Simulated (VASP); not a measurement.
Here is a VASP 6.6.1 calculation.

File INCAR:

```
ALGO = Fast
EDIFF = 1E-6
ENCUT = 520
GGA = PE
ISIF = 2
ISMEAR = 0
IVDW = 12
LASPH = True
LCHARG = True
LELF = True
LREAL = False
LVHAR = True
LWAVE = False
NBANDS = 18
NELM = 100
PREC = Accurate
SIGMA = 0.02
```

KPOINTS

```
k-points
0
Gamma
  12 12 6
```

Contents of POSCAR:

```
NiO2
1.0
    2.4262372387     -1.4008819039     -0.0035909280
    2.4262372387      1.4008819039     -0.0035909280
   -1.6063808663      0.0000000000      4.2610075795
Ni O
1 2
Direct
    0.0000000000      0.0000000000      0.0000000000
    0.7401107747      0.7401107747      0.2209985279
    0.2598892253      0.2598892253      0.7790014721
```

Potentials or basis: VASP PAW PBE potentials, release 64 (Ni, O).

Launch:

```bash
$ cat potpaw_PBE.64/Ni/POTCAR potpaw_PBE.64/O/POTCAR > POTCAR
$ mpirun -np 1 vasp_std > vasp.out
```

Question: What does it give for the band gap on the k mesh?

Answer: 0.85 eV, indirect (least direct gap 1.04 eV).

Question: Estimate the pressure.

Answer: 3.7 GPa.

Forces on the atoms (eV/Å):
```
Ni   0.000  0.000  0.000
O    0.000  0.000  0.077
O    0.000  0.000 -0.077
```

A k mesh can miss the band edges. Spin polarisation is off, so any magnetic state and its effect on volume and gap are missing.

Run time: the PBE+D3(BJ) single point behind this (3 atoms in its input) took 56 s (wall time) on one MPI rank of Intel Xeon 6975P-C (Granite Rapids). The host was shared with other jobs.
